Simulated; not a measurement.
## What moves the field gradients of Sr₄Ti₃O₁₀?

Cell of run 1: a computed structure from the Materials Project (it need not be an observed phase), taken as it stands.

Space group I4/mmm (No. 139); a = 3.9107, c = 28.1832 Å.

| site | Wyckoff | site symmetry | x | y | z |
| --- | --- | --- | --- | --- | --- |
| Sr1 | 4e | 4mm | 0.0000 | 0.0000 | 0.5685 |
| Sr3 | 4e | 4mm | 0.0000 | 0.0000 | 0.2976 |
| Ti5 | 2a | 4/mmm | 0.0000 | 0.0000 | 0.0000 |
| Ti6 | 4e | 4mm | 0.0000 | 0.0000 | 0.8599 |
| O8 | 8g | 2mm. | 0.0000 | 0.5000 | 0.1389 |
| O9 | 4e | 4mm | 0.0000 | 0.0000 | 0.7906 |
| O11 | 4c | mmm. | 0.5000 | 0.0000 | 0.0000 |
| O13 | 4e | 4mm | 0.0000 | 0.0000 | 0.0695 |

One atom of each set is listed; the run and its k-mesh use a cell of 17 atoms with edges of 14.36, 14.36, 14.36 Å.

All runs are DFT with the program (plane waves and PAW, scalar-relativistic unless spin–orbit coupling is named, Γ-centred meshes, Fermi–Dirac smearing where given) in this cell.

Run 1: PBE, gradients read without the response of the cores, atoms as given; 420 eV, 8×8×8 k-points, smearing 0.02 eV.
Run 2: r2SCAN, gradients read without the response of the cores, atoms as given; 500 eV, 8×8×8 k-points, smearing 0.02 eV.
Run 3: LDA, gradients read without the response of the cores, atoms as given; 420 eV, 8×8×8 k-points, smearing 0.02 eV; the PAW files are those made for PBE.

```
run  O8 V_zz (η)   O9 V_zz (η)  O11 V_zz (η)  O13 V_zz (η)
  1  1.42 (0.54)  -0.67 (0.00)   1.39 (0.28)   1.41 (0.00)
  2  1.73 (0.43)  -0.49 (0.00)   1.70 (0.23)   1.72 (0.00)
  3            ?             ?             ?             ?
```

V_zz in 10²¹ V/m²; 4 of the 8 sets of like atoms are followed.

Task: Estimate the row of run 3.

Result: O8: 1.09 (0.70); O9: -0.96 (0.00); O11: 1.05 (0.38); O13: 1.08 (0.00). It lies nearest to run 1, from whose tensors on these sites it differs by 0.34 at most (largest principal value of the difference, on O11).

The cell isn't the equilibrium one in run 3 (calculated pressure -8 GPa), and the entry's cell may itself be off.

Run times: 3 timed runs behind this (inputs of 17 atoms) took 74 s to 2.5 min of wall time each, on one thread of Intel Xeon Platinum 8259CL (Skylake/Cascade Lake). Launch command: `dft run input.yaml --threads 1 --pin off --max-ram 3072MiB --backend cpu --events-out ev --progress --plain --runs-dir out`. The hosts were shared, so the times are rough. The program was a development build.
